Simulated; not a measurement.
Crystal: TiPd.

```
Pd Ti
1.0
     3.18000    0.00000    0.00000
     0.00000    3.18000    0.00000
     0.00000    0.00000    3.18000
Pd Ti
1 1
Direct
  0.00000 0.00000 0.00000
  0.50000 0.50000 0.50000
```

| Item | Value |
| --- | --- |
| Program | unnamed code |
| Task | relaxation of cell and atoms |
| Functional | BLYP |
| Potentials or basis | all-electron LAPW, scalar-relativistic |
| Basis error allowed | 0.001 eV/atom |
| k mesh | 8 × 8 × 8 |
| Occupations | fermi-dirac, width 0.05 eV |
| Spin | no spin polarisation |

At the start: volume 16.08 Å³/atom.

Question: Where does the relaxation end?

Answer: Over 5 steps the energy falls by 10.8 meV/atom and the volume is 16.71 Å³/atom (+3.9 %); space group Pm-3m (No. 221, to 0.05 Å).

The path:
| step | energy change (eV) | largest force (eV/Å) | volume (Å³) |
| --- | --- | --- | --- |
| 1 | 0.0000 | 0.0000 | 32.16 |
| 2 | -0.0041 | 0.0000 | 34.64 |
| 3 | -0.0216 | 0.0000 | 33.51 |
| 4 | -0.0216 | 0.0000 | 33.42 |
| 5 | -0.0216 | 0.0000 | 33.42 |

Final structure:
```xyz
2
Lattice="3.2212 0.0000 0.0000 0.0000 3.2212 0.0000 0.0000 0.0000 3.2212" Properties=species:S:1:pos:R:3 pbc="T T T"
Pd    0.0000    0.0000    0.0000
Ti    1.6106    1.6106    1.6106
```

Timing: the BLYP cell relaxation behind this (2 atoms in its input) took 37 s of wall time on one thread of Arm Neoverse V1, with a peak memory of 0.32 GiB. Launch command: `dft run input.yaml --threads 1 --pin off --max-ram 3072MiB --backend cpu --events-out ev --progress --plain --runs-dir out`. The host was shared with other jobs. The program was a development build.
